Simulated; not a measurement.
The system is Mg6NbSb.

```
Sb Nb Mg
1.0
     5.04406    0.00000    0.00000
     0.00000    3.17349    5.34384
     0.00000   -3.17349    5.34384
Sb Nb Mg
1 1 6
Direct
  0.50000 0.67285 0.67285
  0.00000 0.83223 0.83223
  0.50000 0.16634 0.16634
  0.50000 0.67082 0.16049
  0.50000 0.16049 0.67082
  0.00000 0.33470 0.33470
  0.00000 0.83685 0.32572
  0.00000 0.32572 0.83685
```

The cell comes from a database or a generator and needn't be the stable form of this composition.

```yaml
Program: an electronic-structure code
Task: single point
Functional: PBE
Potentials_or_basis: built-in PAW
Cutoff: "420 eV (not typed: the program's choice for these potentials)"
k_mesh: 5 × 5 × 5
Occupations: fermi-dirac, width 0.05 eV
Spin: no spin polarisation
```

On this cell: pressure -0.1 GPa; largest force 0.208 eV/Å; band gap on the k mesh none (metal or under the smearing width).

The same run follows on a disturbed copy (atoms moved at random, drawn with an rms of 0.05 Å):

```
Sb Nb Mg
1.0
     5.04406    0.00000    0.00000
     0.00000    3.17349    5.34384
     0.00000   -3.17349    5.34384
Sb Nb Mg
1 1 6
Cartesian
  2.5141 0.0012 7.1841
  0.0231 0.0060 8.8857
  2.4868 -0.0006 1.8124
  2.5148 1.6035 4.4866
  2.4712 -1.5891 4.4465
  -0.0282 -0.0011 3.5695
  0.0400 1.6538 6.2633
  -0.0416 -1.5885 6.1614
```

What changes?

The energy (extrapolated to zero smearing) moves by +4.4 meV/atom; pressure -0.1 GPa; largest force 0.321 eV/Å; band gap on the k mesh none (metal or under the smearing width).

Forces on the atoms (eV/Å):
```
Sb   0.072 -0.040  0.310
Nb  -0.183 -0.047 -0.074
Mg   0.083  0.121 -0.064
Mg   0.086  0.148 -0.128
Mg   0.133 -0.178 -0.042
Mg  -0.003  0.132  0.056
Mg  -0.205  0.008 -0.224
Mg   0.017 -0.145  0.165
```

Stress tensor (GPa, compression positive):
```
-0.39  0.11 -0.01
 0.11  0.00  0.03
-0.01  0.03 -0.03
```

Time and hardware: of two timed runs behind this (PBE single point; inputs of 8 atoms), the shorter took 3.9 s of wall time and the longer 13 s, on 4 threads of Arm Neoverse V2. Launch command: `dft run input.yaml --threads 4 --pin off --max-ram 10240MiB --backend cpu --events-out ev --progress --plain --runs-dir out`. The hosts were shared with other jobs. The program was a development build.
